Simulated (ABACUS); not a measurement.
The system is NiS.

```
CELL_PARAMETERS angstrom
3.42500 0.00000 0.00000
-1.71250 2.96614 0.00000
0.00000 0.00000 5.34000
ATOMIC_POSITIONS crystal
Ni 0.00000 0.00000 0.50000
Ni 0.00000 0.00000 0.00000
S 0.66667 0.33333 0.75000
S 0.33333 0.66667 0.25000
```

| Item | Value |
| --- | --- |
| Program | ABACUS 3.10.1 |
| Task | single point |
| Functional | PBEsol |
| Potentials or basis | PseudoDojo NC SR 0.4.1 PBEsol standard |
| Cutoff | 1333 eV |
| Density cutoff | 5333 eV |
| Basis | plane waves |
| k mesh | 9 × 9 × 5 |
| Occupations | fermi-dirac, width 0.05 eV |
| Spin | collinear spin, ferromagnetic start |
| Starting moments | [1.0, 1.0, 0.0, 0.0] μB |

On this cell: pressure -8.6 GPa; largest force under 0.003 eV/Å; net moment 0.00 μB per cell; band gap on the k mesh none (metal or under the smearing width).

The same run follows on a disturbed copy (atoms moved at random, drawn with an rms of 0.05 Å):

```
Ni S
1.0
     3.42500    0.00000    0.00000
    -1.71250    2.96614    0.00000
     0.00000    0.00000    5.34000
Ni S
2 2
Cartesian
  -0.0098 -0.0364 2.6382
  -0.0080 0.0067 -0.0023
  1.6688 0.9519 4.0203
  -0.0181 2.0088 1.3289
```

Q: What does the disturbed cell give?

A: The energy (extrapolated to zero smearing) moves by +3.3 meV/atom; pressure -8.4 GPa; largest force 0.230 eV/Å; net moment 0.00 μB per cell; band gap on the k mesh none (metal or under the smearing width).

Forces in eV/Å, atoms in the order of the input:
```
Ni  -0.055  0.074  0.173
Ni  -0.083 -0.003 -0.063
S    0.133  0.142 -0.123
S    0.005 -0.213  0.013
```

Stress tensor (GPa, compression positive):
```
 -6.86  -0.06  -0.13
 -0.06  -6.67  -0.03
 -0.13  -0.03 -11.53
```

Time and hardware: of two timed runs behind this (PBEsol single point; inputs of 4 atoms), the shorter needed 45 s of wall time and the longer 4.1 min, on 4 MPI ranks of Intel Xeon 6975P-C (Granite Rapids). Launch command: `OMP_NUM_THREADS=1 mpirun -np 4 abacus > log`. The hosts were shared with other jobs, which can slow a run.
